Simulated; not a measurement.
MgF₂ under strains and displacements

Method: DFT PBE, scalar-relativistic, plane waves, PAW.

Plane waves to 420 eV, a k mesh through Γ of 8×8×8 on the computed 3-atom cell and Gaussian smearing (0.02 eV); no spin polarisation.

Reference cell:

```
CELL_PARAMETERS angstrom
3.24485 0.00000 0.00000
0.00000 1.41536 3.49563
0.00000 -1.41536 3.49563
ATOMIC_POSITIONS crystal
Mg 0.50000 0.01288 0.01288
F 0.00000 0.56224 0.56224
F 0.50000 0.29988 0.29988
```

Each variant moves atoms of this cell by the vectors given, if any (Å), and then applies a symmetric strain (tensor components, Cartesian axes). The reference cell isn't relaxed at this level. Energies are per atom at zero smearing, counted from the lowest variant. Pressure is positive in compression.

1. strain (xx yy zz yz xz xy, %) 3.73 5.34 3.96 0.00 0.00 0.00; moves: Mg1 (0.000, 0.000, -0.337); F2 (0.000, 0.000, 0.260); F3 (0.000, 0.000, 0.077)
2. strain (xx yy zz yz xz xy, %) 4.31 2.21 6.11 0.00 0.00 0.00; moves: Mg1 (0.000, 0.000, 0.010); F2 (0.000, 0.000, -0.311); F3 (0.000, 0.000, 0.301)
3. no strain; moves: F3 (0.065, 0.051, -0.037)
4. no strain; moves: Mg1 (0.000, 0.225, 0.000)

| result | ΔE (meV/atom) | P (GPa) | largest force (eV/Å) | gap on mesh (eV) |
| --- | --- | --- | --- | --- |
| A | 215.8 | -3.54 | 1.90 | 4.65 |
| B | 0.0 | 0.05 | 0.48 | 5.61 |
| C | 24.1 | 2.89 | 0.92 | 5.63 |
| D | 354.1 | 5.17 | 3.61 | 4.13 |

Problem. Which variant gave which result?

Solution. A is 1, B is 3, C is 4, D is 2.

This form isn't the usual stable structure of the compound.

Time and hardware: 4 timed runs behind this (PBE single point; inputs of 3 atoms) took 8.2 to 27 s of wall time each, on one thread (processor not recorded). Launch command: `dft run input.yaml --threads 1 --pin off --max-ram 1331MiB --backend cpu --events-out ev --progress --plain --runs-dir out`. The program was a development build.
